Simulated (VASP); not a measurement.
# CuO (Tenorite) (C2/c) in VASP: further runs

The runs below take CuO (Tenorite) through relaxation of cell and atoms, single point, with PBE, RPBE.

Program: VASP 6.6.1. These are calculated values, not measurements. Logs are shortened: lines on timing, memory, paths and dates and some standing lists are left out, and cuts for length are marked.

### 1 The crystal as given

The structure is monoclinic, space group C2/c (No. 15). Conventional cell: a = 4.684 Å, b = 3.423 Å, c = 5.129 Å, α = 90.00°, β = 99.54°, γ = 90.00°. Cu (site symmetry -1) is surrounded by 4 O at 1.95 to 1.96 Å. Around O (site symmetry 2) lie 4 Cu at 1.95 to 1.96 Å.

### 2 Relaxation of cell and atoms, PBE

INCAR reads:

```
SYSTEM = CuO
  PREC = Accurate
  ENCUT = 600
  EDIFF = 1E-6
  ISMEAR = -1
  SIGMA = 0.05
  LREAL = .False.
  LASPH = .True.
  NELM = 60
  ALGO = Normal
  ISIF = 3
  LWAVE = .False.
  LCHARG = .False.
  GGA = PE
  IBRION = 2
  NSW = 60
  EDIFFG = -0.01
```

KPOINTS reads:

```
regular mesh
0
Gamma
  10 10 5
  0 0 0
```

POSCAR reads:

```
CuO
1.0
    2.3418500000     -1.7113000000      0.0000000000
    2.3418500000      1.7113000000      0.0000000000
   -0.8500274268      0.0000000000      5.0578693947
Cu O
2 2
Direct
    0.5000000000      0.0000000000      0.5000000000
    0.0000000000      0.5000000000      0.0000000000
    0.4184000000      0.5816000000      0.7500000000
    0.5816000000      0.4184000000      0.2500000000
```

Potentials or basis: VASP PAW PBE potentials, release 64 (Cu, O).

Started as:

```
$ cat potpaw_PBE.64/Cu/POTCAR potpaw_PBE.64/O/POTCAR > POTCAR
$ mpirun -np 1 vasp_std > vasp.out
```

OUTCAR:

```text
SYSTEM = CuO
   PREC = Accurate
   ENCUT = 600
   EDIFF = 1E-6
   ISMEAR = -1
   LREAL = .False.
   LASPH = .True.
   NELM = 60
   ISIF = 3
   GGA = PE
   IBRION = 2
   NSW = 60
   EDIFFG = -0.01

 ion  position               nearest neighbor table
   1  0.500  0.000  0.500-   3 1.95   4 1.95   4 1.96   3 1.96
   2  0.000  0.500  0.000-   4 1.95   3 1.95   4 1.96   3 1.96
   3  0.418  0.582  0.750-   2 1.95   1 1.95   2 1.96   1 1.96
   4  0.582  0.418  0.250-   1 1.95   2 1.95   2 1.96   1 1.96

  LATTYP: Found a base centered monoclinic cell.
 ALAT       =     4.6837000000
 B/A-ratio  =     0.7307470589
 C/A-ratio  =     1.0950317057
 COS(beta)  =    -0.1657361228

  Lattice vectors:

 A1 = (   2.3418500000,  -1.7113000000,   0.0000000000)
 A2 = (   2.3418500000,   1.7113000000,   0.0000000000)
 A3 = (  -0.8500274268,   0.0000000000,   5.0578693947)

Analysis of symmetry for initial positions (statically):
=====================================================================
 Subroutine PRICEL returns:
 Original cell was already a primitive cell.

 Routine SETGRP: Setting up the symmetry group for a
 base centered monoclinic supercell.

 Subroutine GETGRP returns: Found  4 space group operations
 (whereof  2 operations were pure point group operations)
 out of a pool of  4 trial point group operations.

The static configuration has the point symmetry S_2 .
 The point group associated with its full space group is C_2h.

Analysis of symmetry for dynamics (positions and initial velocities):
=====================================================================
 Subroutine PRICEL returns:
 Original cell was already a primitive cell.

 Routine SETGRP: Setting up the symmetry group for a
 base centered monoclinic supercell.

 Subroutine GETGRP returns: Found  4 space group operations
 (whereof  2 operations were pure point group operations)
 out of a pool of  4 trial point group operations.

The dynamic configuration has the point symmetry S_2 .
 The point group associated with its full space group is C_2h.

 Subroutine INISYM returns: Found  4 space group operations
 (whereof  2 operations are pure point group operations),
 and found     1 'primitive' translations

----------------------------------------------------------------------------------------

                                     Primitive cell

  volume of cell :      40.5399

  direct lattice vectors                    reciprocal lattice vectors
     2.341850000 -1.711300000  0.000000000     0.213506416 -0.292175539  0.035881968
     2.341850000  1.711300000  0.000000000     0.213506416  0.292175539  0.035881968
    -0.850027427  0.000000000  5.057869395     0.000000000  0.000000000  0.197711709

  length of vectors
     2.900484289  2.900484289  5.128800000     0.363646877  0.363646877  0.197711709

  position of ions in fractional coordinates (direct lattice)
     0.500000000  0.000000000  0.500000000
     0.000000000  0.500000000  0.000000000
     0.418400000  0.581600000  0.750000000
     0.581600000  0.418400000  0.250000000

  ion indices of the primitive-cell ions
   primitive index   ion index
                 1           1
                 2           2
                 3           3
                 4           4

----------------------------------------------------------------------------------------

 KPOINTS: regular mesh

Automatic generation of k-mesh.
 Grid dimensions read from file:
 generate k-points for:   10   10    5

 Generating k-lattice:

  Cartesian coordinates                     Fractional coordinates (reciprocal lattice)
     0.021350642 -0.029217554  0.003588197     0.100000000  0.000000000  0.000000000
     0.021350642  0.029217554  0.003588197     0.000000000  0.100000000  0.000000000
     0.000000000  0.000000000  0.039542342     0.000000000  0.000000000  0.200000000

  Length of vectors
     0.036364688  0.036364688  0.039542342

  Shift w.r.t. Gamma in fractional coordinates (k-lattice)
     0.000000000  0.000000000  0.000000000

 Subroutine IBZKPT returns following result:
 ===========================================

 Found    141 irreducible k-points:

 Following reciprocal coordinates:
            Coordinates               Weight
  0.000000  0.000000  0.000000      1.000000
  0.100000 -0.000000  0.000000      4.000000
  0.200000 -0.000000  0.000000      4.000000
  0.300000 -0.000000  0.000000      4.000000
  0.400000 -0.000000  0.000000      4.000000
  0.500000 -0.000000  0.000000      2.000000
[... 16 lines left out ...]
  0.300000  0.300000  0.000000      2.000000
  0.400000  0.300000  0.000000      4.000000
 [... further k-points ...]
   k-points           NKPTS =    141   k-points in BZ     NKDIM =    141   number of bands    NBANDS=     21
   number of dos      NEDOS =    301   number of ions     NIONS =      4
   total plane-waves  NPLWV =  24192
   dimension x,y,z NGX =    24 NGY =   24 NGZ =   42
   dimension x,y,z NGXF=    48 NGYF=   48 NGZF=   84
[... 26 lines left out ...]
   EMIN   =  10.00;   EMAX   =-10.00  energy-range for DOS
   EFERMI =   0.00;   METHOD = LEGACY
   ISMEAR =    -1;   SIGMA  =   0.05  broadening in eV -4-tet -1-fermi 0-gaus
   EFERMI_NEDOS =   21; number of points for ismear=-14 and -15
   IALGO  =     38    algorithm
   IMIX   =      4    mixing-type and parameters
     AMIX     =   0.40;   BMIX     =  1.00
     AMIX_MAG =   1.60;   BMIX_MAG =  1.00
  volume/ion in A,a.u.               =      10.13        68.39
  Fermi-wavevector in a.u.,A,eV,Ry     =   1.543856  2.917465 32.429379  2.383492
  Thomas-Fermi vector in A             =   2.649460
   LORBIT       =      0    0 simple, 1 ext, 2 COOP (PROOUT), +10 PAW based schemes
   GGA     = PE    functional components
   LHFCALC =     F    Hartree Fock is set to
   AEXX    =    0.0000 exact exchange contribution
   IVDW    =     0    specifies the selected vdW correction
   LEPSILON=     F    determine dielectric tensor
   LRPA    =     F    only Hartree local field effects (RPA)
 conjugate gradient relaxation of ions
 non-spin polarized calculation
  energy-cutoff  :      600.00
  volume of cell :       40.54
 maximum number of plane-waves:      1364
   NGX = 11   NGY = 11   NGZ = 21

--------------------------------------- Ionic step        1  -------------------------------------------

 number of electron      33.9999983 magnetization

 Free energy of the ion-electron system (eV)
  ---------------------------------------------------
  ext. energy  EPLUGINS =         0.00000000
  ---------------------------------------------------
  free energy    TOTEN  =       -19.53584505 eV

  energy without entropy =      -19.51653669  energy(sigma->0) =      -19.52619087

------------------------ aborting loop because EDIFF is reached ----------------------------------------

  FORCE on cell =-STRESS in cart. coord.  units (eV):
  Direction    XX          YY          ZZ          XY          YZ          ZX
  --------------------------------------------------------------------------------------
  -------------------------------------------------------------------------------------
  Total        1.5665606      1.8121861      1.4169617      0.0000000      0.0000000     -0.3075229
  in kB       61.9120158     71.6193801     55.9997190      0.0000000      0.0000000    -12.1536074
  external PRESSURE =      63.1770383 kB  Pullay stress =       0.0000000 kB
[... 95 lines left out ...]
  FREE ENERGIE OF THE ION-ELECTRON SYSTEM (eV)
  ---------------------------------------------------
  free  energy   TOTEN  =       -19.5702015723 eV

  energy  without entropy=      -19.5505252537  energy(sigma->0) =      -19.56036341

[... ionic steps 4 to 44 ...]

--------------------------------------- Ionic step       45  -------------------------------------------

 number of electron      34.0000018 magnetization

------------------------ aborting loop because EDIFF is reached ----------------------------------------

  FORCE on cell =-STRESS in cart. coord.  units (eV):
  Direction    XX          YY          ZZ          XY          YZ          ZX
  --------------------------------------------------------------------------------------
  -------------------------------------------------------------------------------------
  Total       -0.0196126     -0.0178898     -0.0857145      0.0000000      0.0000000      0.0044449
  in kB       -0.7010959     -0.6395124     -3.0640628      0.0000000      0.0000000      0.1588928
  external PRESSURE =      -1.4682237 kB  Pullay stress =       0.0000000 kB
[... 61 lines left out ...]
  energy  without entropy=      -19.7062139373  energy(sigma->0) =      -19.71665314

--------------------------------------- Ionic step       47  -------------------------------------------

 number of electron      34.0000018 magnetization

 Free energy of the ion-electron system (eV)
  ---------------------------------------------------
  ext. energy  EPLUGINS =         0.00000000
  ---------------------------------------------------
  free energy    TOTEN  =       -19.72711442 eV

  energy without entropy =      -19.70620178  energy(sigma->0) =      -19.71665810

 E-fermi :   4.7251     XC(G=0): -11.2572

 val. band max:        4.7095052437   @ k =  -0.3000   0.5000   0.4000
 cond. band min:       4.7318736613   @ k =   0.3000   0.1000   0.0000
 fundamental gap:      0.0223684176
 Fermi energy:         4.7251346330

 k-point     1 :       0.0000    0.0000    0.0000
  band No.  band energies     occupation
      1     -14.9372      2.00000
      2     -13.6623      2.00000
      3      -3.2272      2.00000
      4      -0.6361      2.00000
      5      -0.5275      2.00000
      6       1.0913      2.00000
[... 550 lines left out ...]
      5      -0.9821      2.00000
      6      -0.5446      2.00000
[... 13 lines left out ...]
     20      10.3793      0.00000
     21      13.7711      0.00000

 [... further k-points ...]

------------------------ aborting loop because EDIFF is reached ----------------------------------------

  FORCE on cell =-STRESS in cart. coord.  units (eV):
  Direction    XX          YY          ZZ          XY          YZ          ZX
  --------------------------------------------------------------------------------------
  -------------------------------------------------------------------------------------
  Total       -0.0087007     -0.0077441     -0.0285739      0.0000000      0.0000000      0.0086910
  in kB       -0.3110810     -0.2768786     -1.0216224      0.0000000      0.0000000      0.3107362
  external PRESSURE =      -0.5365273 kB  Pullay stress =       0.0000000 kB
[... 19 lines left out ...]
  FREE ENERGIE OF THE ION-ELECTRON SYSTEM (eV)
  ---------------------------------------------------
  free  energy   TOTEN  =       -19.7271144180 eV

  energy  without entropy=      -19.7062017832  energy(sigma->0) =      -19.71665810

 reached required accuracy - stopping structural energy minimisation
```

Run time: 40 min. Hardware: 1 thread of Intel Xeon Platinum 8259CL at 2.50GHz (Skylake/Cascade Lake), shared host; peak memory 0.28 GiB.

What came out:

```
Free energy                            : -19.7271 eV
Relaxed volume                         : 11.20 Å³/atom
Relaxed cell                           : a = 2.947 Å, b = 2.947 Å, c = 5.168 Å, α = 90.13°, β = 90.13°, γ = 86.95°
Space group after relaxing (to 0.05 Å) : Cccm (No. 66)
Energy gained by relaxing              : 47.8 meV/atom
Ionic steps                            : 47
Pressure after relaxing                : -0.1 GPa
Band gap on the k mesh                 : none (metal or under the smearing width)
```

Forces on the atoms (eV/Å):
```
Cu   0.000  0.000  0.000
Cu   0.000  0.000  0.000
O    0.000  0.003  0.000
O    0.000 -0.003  0.000
```

Step by step:
```tsv
step	energy change (eV)	largest force (eV/Å)	pressure (GPa)	volume (Å³)
1	0.0000	0.2189	6.32	40.54
3	-0.0344	0.2877	-0.49	42.21
5	-0.0762	0.0536	0.15	42.86
7	-0.0797	0.0648	0.81	43.09
9	-0.1189	0.0052	-1.09	44.29
11	-0.1534	0.0425	-3.14	45.82
13	-0.1706	0.0373	0.09	44.99
15	-0.1783	0.0324	-0.26	45.09
17	-0.1827	0.0244	0.81	44.31
19	-0.1871	0.0285	0.24	44.65
21	-0.1875	0.0370	-0.27	44.78
23	-0.1877	0.0413	-0.49	44.88
25	-0.1887	0.0497	-0.49	44.91
27	-0.1901	0.0458	0.06	44.75
29	-0.1901	0.0440	0.16	44.72
31	-0.1903	0.0313	0.18	44.73
33	-0.1906	0.0068	-0.17	44.82
35	-0.1907	0.0102	-0.13	44.82
37	-0.1907	0.0405	0.30	44.70
39	-0.1909	0.0247	0.12	44.75
41	-0.1911	0.0015	0.05	44.74
43	-0.1912	0.0023	-0.21	44.85
45	-0.1913	0.0025	-0.15	44.82
47	-0.1913	0.0030	-0.05	44.81
```

Final structure:
```yaml
crystal:
  lattice:
    - [2.13192, -2.02744, 0.16551]
    - [2.13192, 2.02744, 0.16551]
    - [-0.41613, 0.00000, 5.15140]
  atoms:
    - { symbol: Cu, position: [0.50000, 0.00000, 0.50000] }
    - { symbol: Cu, position: [0.00000, 0.50000, 0.00000] }
    - { symbol: O, position: [0.49935, 0.50065, 0.75000] }
    - { symbol: O, position: [0.50065, 0.49935, 0.25000] }
```

Levels at points of the mesh, in eV from the Fermi level:
| k point | band 13 | band 14 | band 15 | band 16 | band 17 | band 18 | band 19 | band 20 | band 21 |
| --- | --- | --- | --- | --- | --- | --- | --- | --- | --- |
| (0.00, 0.00, 0.00) | -2.33 | -2.32 | -2.25 | -1.86 | 0.62 | 0.74 | 1.41 | 6.13 | 7.27 |
| (0.50, 0.00, 0.00) | -2.23 | -1.84 | -1.54 | -1.46 | 0.23 | 0.48 | 3.77 | 5.88 | 6.41 |
| (0.50, 0.50, 0.00) | -2.31 | -2.29 | -1.58 | -1.19 | -1.15 | 1.13 | 2.24 | 7.24 | 9.35 |

Caveat: the volume moved by +11 % from the deposited cell, more than functionals usually miss; the run has no spin polarisation; semilocal functionals often make such compounds metallic where correlation or magnetic order opens a gap, which also shifts bond lengths. Zero-point motion and thermal expansion aren't in these numbers.

### 3 Single point, PBE

INCAR reads:

```
SYSTEM = CuO
PREC     = Accurate       ! precision mode
ENCUT    = 520            ! plane-wave cutoff, eV
EDIFF    = 1E-6           ! SCF threshold, eV
ISMEAR   = 0              ! smearing method
SIGMA    = 0.027000000000000003 ! smearing width, eV
LREAL    = .FALSE.        ! projectors in reciprocal space
LASPH    = .TRUE.         ! aspherical terms in the spheres
NELM     = 80             ! most SCF steps
ALGO     = Normal         ! electronic algorithm
ISIF     = 2              ! what is computed and relaxed
LWAVE    = .FALSE.        ! write WAVECAR
LCHARG   = .TRUE.         ! write CHGCAR
GGA      = PE             ! functional
LELF     = .TRUE.         ! ELF
LVHAR    = .TRUE.       
NBANDS   = 25             ! bands
```

KPOINTS reads:

```
Automatic mesh
0
G
  10 10 5
  0 0 0
```

POSCAR is that of step 2.

Potentials or basis: VASP PAW PBE potentials, release 64 (Cu, O).

Started as:

```
$ cat potpaw_PBE.64/Cu/POTCAR potpaw_PBE.64/O/POTCAR > POTCAR
$ mpirun -np 1 vasp_std > vasp.out
```

Wall time 1.8 min (1 thread of Intel Xeon Platinum 8488C (Sapphire Rapids), shared host); peak memory 0.24 GiB.

It converged, with:

```
Free energy            : -19.5216 eV
Pressure               : 6.4 GPa
Largest force          : 0.218 eV/Å
Band gap on the k mesh : none (metal or under the smearing width)
```

Forces on the atoms (eV/Å):
```
Cu   0.000  0.000  0.000
Cu   0.000  0.000  0.000
O    0.000 -0.218  0.000
O    0.000  0.218  0.000
```

Stress tensor (GPa, compression positive):
```
 6.36  0.00 -1.34
 0.00  7.26  0.00
-1.34  0.00  5.67
```

Levels at points of the mesh, in eV from the Fermi level:
```tsv
k point	band 13	band 14	band 15	band 16	band 17	band 18	band 19	band 20	band 21	band 22
(0.00, 0.00, 0.00)	-2.39	-2.22	-2.16	-1.66	0.22	0.95	1.74	6.06	8.18	13.40
(0.50, 0.00, 0.00)	-2.05	-1.60	-1.51	-1.41	0.01	0.26	4.89	6.34	6.98	11.14
(0.50, 0.50, 0.00)	-2.14	-2.13	-1.66	-1.22	-0.66	1.08	3.37	7.13	8.54	10.06
```

Caveat: the run has no spin polarisation; semilocal functionals often make such compounds metallic where correlation or magnetic order opens a gap, which also shifts bond lengths. With open d or f shells a metallic result of PBE can be an artefact of self-interaction; +U or a hybrid may open a gap.

### 4 Single point, RPBE

INCAR reads:

```
SYSTEM = CuO
  ALGO = Normal
  EDIFF = 1E-6
  ENCUT = 500
  GGA = RP
  ISIF = 2
  ISMEAR = 0
  LASPH = .TRUE.
  LCHARG = .FALSE.
  LREAL = .FALSE.
  LWAVE = .FALSE.
  NELM = 60
  PREC = Accurate
  SIGMA = 0.1
```

KPOINTS reads:

```
k-points
0
G
  10 10 5
  0 0 0
```

POSCAR reads:

```
CuO
1.0
    2.3418500000     -1.7113000000      0.0000000000
    2.3418500000      1.7113000000      0.0000000000
   -0.8500274268      0.0000000000      5.0578693947
Cu O
2 2
Cartesian
    0.7459112866     -0.8556500000      2.5289346974
    1.1709250000      0.8556500000      0.0000000000
    1.7043294299      0.2792841600      3.7934020460
    2.1293431433     -0.2792841600      1.2644673487
```

Started as:

```
$ cat potpaw_PBE.64/Cu/POTCAR potpaw_PBE.64/O/POTCAR > POTCAR
$ mpirun -np 1 vasp_std > vasp.out
```

Run time: 3.3 min. Hardware: 1 thread of AMD EPYC 7R43 (Zen 3), shared host; peak memory 0.19 GiB.

Results (log left out):

```yaml
Free_energy: -17.7379 eV
Pressure: 11.8 GPa
Largest_force: 0.147 eV/Å
Band_gap_on_the_k_mesh: none (metal or under the smearing width)
```

Forces on the atoms (eV/Å):
```
Cu   0.000  0.000  0.000
Cu   0.000  0.000  0.000
O    0.000 -0.147  0.000
O    0.000  0.147  0.000
```

Stress tensor (GPa, compression positive):
```
11.94  0.00 -1.71
 0.00 11.73  0.00
-1.71  0.00 11.71
```

Levels at points of the mesh, in eV from the Fermi level:
```tsv
k point	band 15	band 16	band 17	band 18	band 19	band 20
(0.00, 0.00, 0.00)	-2.17	-1.67	0.21	0.94	1.76	6.11
(0.50, 0.00, 0.00)	-1.52	-1.43	0.01	0.26	4.96	6.40
(0.50, 0.50, 0.00)	-1.67	-1.23	-0.67	1.07	3.43	7.21
```

Caveat: the PAW data sets were made with another functional, which shifts forces and pressure a little; the run has no spin polarisation; semilocal functionals often make such compounds metallic where correlation or magnetic order opens a gap, which also shifts bond lengths. With open d or f shells a metallic result of RPBE can be an artefact of self-interaction; +U or a hybrid may open a gap.

### 5 The runs side by side

| task | level | cell | cutoff (eV) | smearing | gap on the mesh (eV) | pressure (GPa) | largest force (eV/Å) |
| --- | --- | --- | --- | --- | --- | --- | --- |
| relaxation of cell and atoms | PBE | relaxed | 600 | fermi-dirac 0.05 eV | none | -0.1 | - |
| single point | PBE | as given | 520 | gaussian 0.027 eV | none | 6.4 | 0.22 |
| single point | RPBE | as given | 500 | gaussian 0.1 eV | none | 11.8 | 0.15 |

Alike in all rows: potentials or basis VASP PAW PBE potentials, release 64 (Cu, O); no spin polarisation; k mesh 10 × 10 × 5.

Caveats: the run has no spin polarisation; semilocal functionals often make such compounds metallic where correlation or magnetic order opens a gap, which also shifts bond lengths; the volume moved by +11 % from the deposited cell, more than functionals usually miss (some runs); the PAW data sets were made with another functional, which shifts forces and pressure a little (some runs).

Total energies depend on the potentials used, so only differences within one code and one set of settings carry meaning.
